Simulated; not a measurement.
## Calculated O-17 NMR of the central transition for CaMg₃Si₄O₁₂

Cell: a Materials Project structure (computed, not necessarily an observed phase), atoms as given.

Space group C2 (No. 5); a = 9.8788, b = 8.9953, c = 5.3168 Å, β = 107.73°.

```
site  Wyckoff  site symmetry       x       y       z
  Ca       2b              2  0.5000  0.7997  0.5000
 Mg2       2b              2  0.5000  0.4066  0.5000
 Mg3       2a              2  0.5000  0.5954  0.0000
 Mg4       2a              2  0.5000  0.2456  0.0000
 Si5       4c              1  0.2918  0.0914  0.5003
 Si7       4c              1  0.7106  0.9061  0.0073
  O9       4c              1  0.1190  0.0904  0.3981
 O11       4c              1  0.8840  0.9079  0.1054
 O13       4c              1  0.3761  0.2437  0.6103
 O15       4c              1  0.6367  0.7474  0.9233
 O17       4c              1  0.3506  0.0143  0.2642
 O19       4c              1  0.6498  0.9753  0.2422
```

One atom of each set is listed; the run and its k-mesh use a cell of 20 atoms with edges of 6.68, 6.68, 5.32 Å.

The numbers come from a DFT calculation (r2SCAN, plane waves and PAW, scalar-relativistic, 500 eV cutoff, Γ-centred 3×3×4 k-points, Fermi–Dirac smearing 0.02 eV).

O-17 has I = 5/2 and Q = -25.58 mb (Pyykkö 2018); at 21.1 T its Larmor frequency is ν₀ = 121.8 MHz. Only the quadrupole interaction is simulated: positions count from each site's isotropic chemical shift, and J coupling is left out, as are shift anisotropy and dipolar coupling, which fast spinning averages.

**Question.** What does the O-17 spectrum (fast magic-angle spinning) show for each site?

**Answer.** 

| site | first shell | C_Q (MHz) | η | P_Q (MHz) | δ_QIS (ppm) | breadth (kHz) |
| --- | --- | --- | --- | --- | --- | --- |
| O9 | 1 Si at 1.63 Å, 2 Mg at 2.09–2.19 Å; also 1 Ca at 2.37 Å | -3.43 | 0.27 | 3.48 | -4.88 | 1.36 |
| O11 | 1 Si at 1.63 Å, 3 Mg at 2.04–2.21 Å | -3.18 | 0.20 | 3.20 | -4.14 | 1.14 |
| O13 | 1 Si at 1.62 Å, 2 Mg at 2.06–2.10 Å | -3.50 | 0.43 | 3.60 | -5.24 | 1.48 |
| O15 | 1 Si at 1.60 Å, 1 Mg at 2.05 Å, 1 Ca at 2.29 Å | -3.38 | 0.10 | 3.38 | -4.63 | 1.25 |
| O17 | 2 Si at 1.69 Å, angle 139°; also 1 Ca at 2.52 Å, 1 Mg at 3.12 Å | -5.46 | 0.06 | 5.47 | -12.1 | 3.22 |
| O19 | 2 Si at 1.66–1.68 Å, angle 137°; also 1 Ca at 2.79 Å, 1 Mg at 2.93 Å | -5.01 | 0.29 | 5.09 | -10.5 | 2.92 |

δ_QIS = −(ν_Q²/30ν₀²)[I(I+1) − 3/4](1 + η²/3) × 10⁶ ppm with ν_Q = 3|C_Q|/[2I(2I−1)]; it falls as 1/B₀² in ppm, and the breadth as 1/B₀ in kHz.

At O9, O11 and O15 V_zz points along its shortest bond, to Si (within 8°) in each case. At O17 and O19 V_zz runs parallel to the line that joins its two neighbours (within 6°) in each case.

At this cell the r2SCAN pressure is -6 GPa, so with r2SCAN the cell would shrink if it were relaxed. The entry's cell may itself be off. The largest force is 0.5 eV/Å, so the atoms aren't at the calculated equilibrium and relaxing them would move these values.

Cost: the run behind this (20 atoms in its input) took 32 s on one thread of AMD EPYC 9R45 (Zen 5). Launch command: `dft run input.yaml --threads 1 --pin off --max-ram 2560MiB --backend cpu --events-out ev --progress --plain --runs-dir out`. The host was shared, so the time is rough. The program was a development build.
